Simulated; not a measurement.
A run of the program:

The input input.yaml:

```yaml
crystal:
  lattice:
    - [0.0, 2.4525, 2.4525]
    - [2.4525, 0.0, 2.4525]
    - [2.4525, 2.4525, 0.0]
  atoms:
    - { symbol: Dy, position: [0.0, 0.0, 0.0], spin: 5.0, spin_axis: [2.887, 2.887, 2.887] }
    - { symbol: "N", position: [0.5, 0.5, 0.5] }
hamiltonian:
  xc: pbesol
  pseudopotentials: { kind: paw_fr }
magnetization:
  noncollinear: true
  spin_orbit: true
kpoints:
  mp_grid: { grid: [9, 9, 9] }
  band_path:
    path:
      - [[0.0, 0.0, 0.0], [0.5, 0.0, 0.5], [0.5, 0.25, 0.75], [0.375, 0.375, 0.75], [0.0, 0.0, 0.0], [0.5, 0.5, 0.5], [0.625, 0.25, 0.625], [0.5, 0.25, 0.75], [0.5, 0.5, 0.5], [0.375, 0.375, 0.75]]
      - [[0.625, 0.25, 0.625], [0.5, 0.0, 0.5]]
    npoints: 14
scf:
  occupations: { method: fermi_dirac, width: 0.05 }
  n_extra_bands: 6
output:
  forces: true
  stress: true
  eigenvalues: true
  fatbands: true
```

Potentials or basis: built-in PAW.

Launch:

```bash
$ dft run input.yaml --threads 2 --pin off --max-ram 5632MiB --backend cpu --events-out ev --progress --plain --runs-dir out
```

Hardware: 2 threads of Intel(R) Xeon(R) Platinum 8375C CPU @ 2.90GHz (Ice Lake), on a shared host.

Question: Estimate the wall time of this run.

Answer: Wall time 35 s on 2 threads of Intel(R) Xeon(R) Platinum 8375C CPU @ 2.90GHz (Ice Lake), with other jobs on the host, peak memory 0.59 GiB. Counts: scf iterations 30, plane waves 561, k points 85, bands 31.
